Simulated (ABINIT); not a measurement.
The system is ZrIr.

```
Ir Zr
1.0
     3.31800    0.00000    0.00000
     0.00000    3.31800    0.00000
     0.00000    0.00000    3.31800
Ir Zr
1 1
Cartesian
  0.0000 0.0000 0.0000
  1.6590 1.6590 1.6590
```

| Property | Result |
| --- | --- |
| Program | ABINIT 10.8.3 (patched build) |
| Task | single point |
| Functional | PBE |
| Potentials or basis | JTH PAW PBE v2.0 |
| Cutoff | 463 eV |
| k mesh | 8 × 8 × 8 |
| Occupations | fermi-dirac, width 0.05 eV |
| Spin | no spin polarisation |

On this cell: pressure -2.3 GPa; largest force zero by symmetry; band gap on the k mesh none (metal or under the smearing width).

The same run follows on a disturbed copy (atoms moved at random, drawn with an rms of 0.05 Å):

```
CELL_PARAMETERS angstrom
3.31800 0.00000 0.00000
0.00000 3.31800 0.00000
0.00000 0.00000 3.31800
ATOMIC_POSITIONS crystal
Ir 0.00214 0.98991 0.99657
Zr 0.49988 0.49092 0.48692
```

Problem. What changes?

Solution. The energy (extrapolated to zero smearing) moves by +1.2 meV/atom; pressure -2.3 GPa; largest force 0.152 eV/Å; band gap on the k mesh none (metal or under the smearing width).

Forces on the atoms (eV/Å):
```
Ir  -0.037  0.014 -0.147
Zr   0.037 -0.014  0.147
```

Of two timed runs behind this (PBE single point; inputs of 2 atoms), the shorter needed 20 s of wall time and the longer 2.3 min, on one thread of Arm Neoverse V1. Launch command: `abinit run.abi > log 2>&1`. The hosts were shared with other jobs, which can slow a run.
